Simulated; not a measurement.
## Where the states of RbAlF$_{4}$ lie

```cif
data_structure
_symmetry_space_group_name_H-M 'P4/mmm'
_symmetry_Int_Tables_number 123
_cell_length_a 3.6586
_cell_length_b 3.6586
_cell_length_c 6.3061
_cell_angle_alpha 90.000
_cell_angle_beta 90.000
_cell_angle_gamma 90.000
_cell_volume 84.41
loop_
_atom_site_label
_atom_site_type_symbol
_atom_site_symmetry_multiplicity
_atom_site_Wyckoff_symbol
_atom_site_fract_x
_atom_site_fract_y
_atom_site_fract_z
_atom_site_occupancy
Rb1 Rb 1 d 0.50000 0.50000 0.50000 1
Al1 Al 1 a 0.00000 0.00000 0.00000 1
F1 F 2 f 0.50000 0.00000 0.00000 1
F2 F 2 g 0.00000 0.00000 0.27700 1
```

The runs use the primitive cell with vectors (3.659, 0.000, 0.000), (0.000, 3.659, 0.000), (0.000, 0.000, 6.306) Å, to which the k mesh refers.

The cell is COD entry 1000453, as deposited and not checked against the literature; nothing was relaxed.

Computed with an electronic-structure code, DFT, PBE, all-electron LAPW, scalar-relativistic.

The runs use a Γ-centred 6×6×3 k mesh, Fermi–Dirac smearing of 0.02 eV, basis error target 1 meV/atom, no spin polarisation.

States per eV and cell, averaged over 0.4 eV, from -7.4 to 0.0 eV, with energies (bin centres) from the valence-band top; empty bins are left out. The partial columns, the largest 3 alone, are projections on Löwdin-orthogonalised atomic shells (those that the program's projection atoms carry: the occupied ones and, for some elements, an empty d or f shell; other empty shells have no column), summed over atoms of an element. Weights on diffuse s and p shells depend on that basis and aren't pure angular character.

| E (eV) | total | F 2p | Rb 4p | Al 3p |
| --- | --- | --- | --- | --- |
| -7.3 | 3.02 | 0.12 | 2.88 | 0.01 |
| -6.9 | 7.91 | 0.19 | 7.63 | 0.05 |
| -6.5 | 4.07 | 0.06 | 3.98 | 0.00 |
| -6.1 | 0.50 | 0.39 | 0.01 | 0.00 |
| -5.7 | 0.90 | 0.71 | 0.01 | 0.02 |
| -5.3 | 1.32 | 1.06 | 0.02 | 0.05 |
| -4.9 | 1.85 | 1.52 | 0.02 | 0.09 |
| -4.5 | 1.02 | 0.87 | 0.00 | 0.13 |
| -4.1 | 1.62 | 1.40 | 0.00 | 0.19 |
| -3.7 | 1.25 | 1.11 | 0.00 | 0.10 |
| -3.3 | 1.88 | 1.74 | 0.01 | 0.09 |
| -2.9 | 5.08 | 4.69 | 0.03 | 0.23 |
| -2.5 | 5.96 | 5.60 | 0.06 | 0.12 |
| -2.1 | 3.61 | 3.39 | 0.03 | 0.06 |
| -1.7 | 4.57 | 4.41 | 0.04 | 0.02 |
| -1.3 | 6.50 | 6.28 | 0.03 | 0.05 |
| -0.9 | 9.63 | 9.33 | 0.07 | 0.09 |
| -0.5 | 9.49 | 9.36 | 0.05 | 0.02 |
| -0.1 | 4.83 | 4.77 | 0.03 | 0.00 |

**Question.** Which of the resolved shells contributes most in the top eV of the valence band?

**Answer.** F 2p, with 98 % of all states there; Rb 4p follows with 1 %.

Time and hardware: the run behind this (6 atoms in its input) took 25 s of wall time on 2 threads (processor not recorded). The program was a development build.
